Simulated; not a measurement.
Crystal: TlCl.

```xyz
2
Lattice="3.8340 0.0000 0.0000 0.0000 3.8340 0.0000 0.0000 0.0000 3.8340" Properties=species:S:1:pos:R:3 pbc="T T T"
Tl    0.0000    0.0000    0.0000
Cl    1.9170    1.9170    1.9170
```

Base run:

```yaml
Program: an electronic-structure code
Functional: PBEsol
Potentials_or_basis: built-in PAW
Cutoff: "420 eV (not typed: the program's choice for these potentials)"
k_mesh: 7 × 7 × 7
Occupations: fermi-dirac, width 0.05 eV
Spin: no spin polarisation
```

Its results: pressure -1.4 GPa.

Q: After a change of settings the same cell gave: pressure -3.2 GPa. Which change was it?
A. functional from PBEsol to PBE
B. functional from PBEsol to LDA
C. functional from PBEsol to PBE; occupations from fermi-dirac, width 0.05 eV to gaussian, width 0.011 eV

A: B.

LDA binds more tightly than PBEsol, so the same cell stands under less pressure.

Caveats: the PAW data sets come from PBE, with cores solved anew for the run's functional, which leaves a small shift of forces and pressure.

Wall time of the runs with 2 atoms in the input: PBE single point, 0.62 s; PBE band structure, 1.3 s; PBEsol band structure, 1.4 s; LDA band structure, 1.7 s. They ran on 2 threads of Arm Neoverse V2. Each time covers all that its run computed. The hosts were shared with other jobs. The program was a development build.
